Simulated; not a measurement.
# LuAl2Ge2 (P-3m1): equation of state

One table from this session's results is given with a row withheld; the runs are named, their logs left out.

Computed with an electronic-structure code (DFT PBE, scalar-relativistic, plane waves, PAW, unless a step's input says otherwise).

1 further run of the same task is left out (set aside as unsound or not needed).

## Starting point

Symmetry: P-3m1, No. 164, trigonal system. The conventional cell has a = 4.281 Å, b = 4.281 Å, c = 6.440 Å, α = 90.00°, β = 90.00°, γ = 120.00°. Around Lu (site symmetry -3m) lie 6 Ge at 2.96 Å and 6 Al at 3.34 Å. Al (site symmetry 3m) is surrounded by 4 Ge at 2.55 to 2.57 Å. Ge (site symmetry 3m) is surrounded by 4 Al at 2.55 to 2.57 Å.

As a file:

```xyz
5
Lattice="4.2814 0.0000 0.0000 -2.1407 3.7078 0.0000 0.0000 0.0000 6.4396" Properties=species:S:1:pos:R:3 pbc="T T T"
Lu    0.0000    0.0000    0.0000
Al    0.0000    2.4719    4.1917
Al    2.1407    1.2359    2.2479
Ge    0.0000    2.4719    1.6196
Ge    2.1407    1.2359    4.8200
```

An earlier run at PBE left this cell at 20.445 Å³/atom and 0.01 GPa (8×8×4 mesh).

Volume factors to run: 0.980, 1.020, 0.960, 1.040, 1.070, 1.100, 0.945.

The first run:

The input, input.yaml:

```yaml
crystal:
  lattice:
    - [4.2526531495, 0.0, 0.0]
    - [-2.1263265747, 3.6829056609, 0.0]
    - [0.0, 0.0, 6.3964023819]
  atoms:
    - { symbol: Lu, position: [0.0, 0.0, 0.0] }
    - { symbol: Al, position: [0.3333333333, 0.6666666667, 0.6509284961] }
    - { symbol: Al, position: [0.6666666667, 0.3333333333, 0.3490715039] }
    - { symbol: Ge, position: [0.3333333333, 0.6666666667, 0.2515100745] }
    - { symbol: Ge, position: [0.6666666667, 0.3333333333, 0.7484899255] }
basis:
  ecutwfc: 420
  ecutrho_ratio: 4
kpoints:
  mp_grid: { grid: [8, 8, 4] }
hamiltonian:
  xc: pbe
scf:
  occupations: { method: gaussian, width: 0.05 }
output:
  forces: true
  stress: true
  eigenvalues: true
relax:
  f_tol: 0.01
  max_steps: 40
  cell: { stress_tol: 0.1, fix: [volume] }
```

Launch:

```bash
> dft run input.yaml --threads 4 --pin off --max-ram 8192MiB --backend cpu --events-out ev --progress --plain --runs-dir out
```

Among the steps run: Volume × 0.980; Scaling the volume by 1.020; At 0.960 of the relaxed volume; Scaling the volume by 1.040; Volume × 1.070; At 1.100 of the relaxed volume; Scaling the volume by 0.945.

One table of the session follows, with a row left open; its other results are not shown here.

It belongs to the step «Energy and pressure against volume». 

| volume (Å³/atom) | energy (meV/atom) | pressure (GPa) |
| --- | --- | --- |
| 19.321 | 15.54 | 4.65 |
| 19.627 | 8.00 | 3.25 |
| 20.036 | 1.95 | 1.54 |
| 20.445 | 0.00 | 0.01 |
| 20.854 | ? | ? |
| 21.263 | 6.81 | -2.60 |
| 21.876 | 19.94 | -4.21 |
| 22.490 | 38.58 | -5.51 |

**Question.** Estimate the row for volume (Å³/atom) = 20.854.

Worked estimate for «energy (meV/atom)». A straight line through the neighbours (20.445, 0.00) and (21.263, 6.81) gives 0.00 + (6.81 − 0.00) × (20.854 − 20.445) / (21.263 − 20.445) = 3.40; a parabola fitted to 4 rows on both sides gives 1.80.

As computed: energy (meV/atom): 1.75; pressure (GPa): -1.36. In «energy (meV/atom)» the line misses by +1.65 and the parabola by +0.05.

Wall time of the runs with 5 atoms in the input, where recorded: PBE fixed-volume relaxation (7 runs), 2.2 to 2.8 s each; PBE single point, 11 s. They ran on 4 threads of AMD EPYC 9R45 (Zen 5). This isn't a like-for-like benchmark. The hosts were shared, and the program was a development build.
